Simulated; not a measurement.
## NiPt: the effect of functional

NiPt:

```
Pt Ni
1.0
     2.69175    0.00000    0.00000
     0.00000    2.69175    0.00000
     0.00000    0.00000    3.55430
Pt Ni
1 1
Direct
  0.00000 0.00000 0.00000
  0.50000 0.50000 0.50000
```

The cell comes from a database or a generator and needn't be the stable form of this composition.

The cell isn't the ideal one: volume scaled by 0.98.

Alike in all runs:

- Program: an electronic-structure code
- Task: single point
- Potentials or basis: all-electron LAPW, scalar-relativistic
- Cutoff: 296 eV (chosen from the basis error)
- Basis error allowed: 0.001 eV/atom
- k mesh: 10 × 10 × 8
- Occupations: fermi-dirac, width 0.05 eV
- Spin: collinear spin, ferromagnetic start
- Starting moments: [0.0, 1.0] μB

Question: One run gave: pressure -7.5 GPa; moment 0.94 μB. Which functional did it use?
A. LDA
B. PBEsol
C. r2SCAN

Answer: A.

```csv
functional,pressure (GPa),moment (μB)
LDA,-7.5,0.94
PBEsol,-0.6,1.07
r2SCAN,5.0,1.34
```

Wall times with 2 atoms in the input: LDA single point, 69 s; PBEsol single point, 70 s; r2SCAN single point, 2.2 min. They ran on 2 threads of Arm Neoverse V1. Each time covers all that its run computed. The hosts were shared, so the times are rough. The program was a development build.
